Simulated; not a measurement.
## MnPt: single point with PBE

The system is MnPt.

```
Pt Mn
1.0
     2.83000    0.00000    0.00000
     0.00000    2.83000    0.00000
     0.00000    0.00000    3.66000
Pt Mn
1 1
Direct
  0.51022 0.50719 0.50277
  0.00312 0.00425 0.99093
```

The cell isn't the ideal one: atoms moved at random, drawn with an rms of 0.05 Å.

* Program: an electronic-structure code
* Task: single point
* Functional: PBE
* Potentials or basis: built-in PAW
* Cutoff: 420 eV (not typed: the program's choice for these potentials)
* k mesh: 9 × 9 × 7
* Occupations: fermi-dirac, width 0.05 eV
* Spin: collinear spin, ferromagnetic start
* Starting moments: [0.0, 4.0] μB

```yaml
Pressure: 4.6 GPa
Largest_force: 0.350 eV/Å
Band_gap_on_the_k_mesh: none (metal or under the smearing width)
Net_moment: 4.16 μB per cell
Absolute_moment: 4.26 μB per cell
Site_moments: Pt +0.36; Mn +3.71 μB
```

Forces in eV/Å, atoms in the order of the input:
```
Pt  -0.088 -0.036 -0.337
Mn   0.088  0.036  0.337
```

Stress tensor (GPa, compression positive):
```
6.08 0.01 0.10
0.01 6.09 0.04
0.10 0.04 1.53
```

Levels at points of the mesh, in eV from the Fermi level:
Spin up:
```csv
k point,band 16,band 17,band 18,band 19,band 20,band 21,band 22,band 23
"(0.00, 0.00, 0.00)",-1.35,-0.44,-0.10,-0.10,2.92,10.24,10.45,10.46
```
Spin down:
| k point | band 11 | band 12 | band 13 | band 14 | band 15 | band 16 | band 17 | band 18 |
| --- | --- | --- | --- | --- | --- | --- | --- | --- |
| (0.00, 0.00, 0.00) | -5.31 | -2.32 | -2.32 | -1.06 | 0.50 | 1.67 | 2.53 | 2.63 |

Run time: 28 s on 2 threads of Arm Neoverse V1, on a shared host, peak memory 0.62 GiB.

Spin-orbit coupling is left out, which matters for the levels of Pt.
